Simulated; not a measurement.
TaNi3:

```
Ta Ni
1.0
    -1.81350    1.81350    3.72750
     1.81350   -1.81350    3.72750
     1.81350    1.81350   -3.72750
Ta Ni
1 3
Direct
  0.00000 0.00000 0.00000
  0.50000 0.50000 0.00000
  0.25000 0.75000 0.50000
  0.75000 0.25000 0.50000
```

Base run:

```yaml
Program: an electronic-structure code
Functional: PBEsol
Potentials_or_basis: built-in PAW
Cutoff: "420 eV (not typed: the program's choice for these potentials)"
k_mesh: 9 × 9 × 9
Occupations: fermi-dirac, width 0.05 eV
Spin: collinear spin, ferromagnetic start
Starting_moments: "[0.0, 0.5, 0.5, 0.5] μB"
Fixed_moment: 1.5 μB
```

Its results: pressure -4.4 GPa; site moments Ta +0.19; Ni +0.40, +0.36 μB.

**Question.** After a change of settings the same cell gave: pressure -2.1 GPa; site moments Ta +0.25; Ni +0.58, +0.56 μB. Which change was it?
A. fixed moment from 1.5 μB to 2.2 μB; moments at the start from [0.0, 0.5, 0.5, 0.5] to [0.0, 0.73, 0.73, 0.73]
B. fixed moment from 1.5 μB to 3.8 μB; moments at the start from [0.0, 0.5, 0.5, 0.5] to [0.0, 1.27, 1.27, 1.27]
C. fixed moment from 1.5 μB to 3 μB; moments at the start from [0.0, 0.5, 0.5, 0.5] to [0.0, 1.0, 1.0, 1.0]
D. fixed moment from 1.5 μB to 0.8 μB; moments at the start from [0.0, 0.5, 0.5, 0.5] to [0.0, 0.27, 0.27, 0.27]

**Answer.** A.

Caveats: the total moment is fixed, so each spin has its own Fermi level; the PAW data sets come from PBE, with cores solved anew for the run's functional, which leaves a small shift of forces and pressure; the thresholds are loose for stress.

Run times: 7 timed runs behind this (PBEsol single point; inputs of 4 atoms) needed 10 to 19 s of wall time each (median 11 s), on 2 threads of Arm Neoverse V2. Launch command: `dft run input.yaml --threads 2 --pin off --max-ram 5632MiB --backend cpu --events-out ev --progress --plain --runs-dir out`. The hosts were shared with other jobs. The program was a development build.
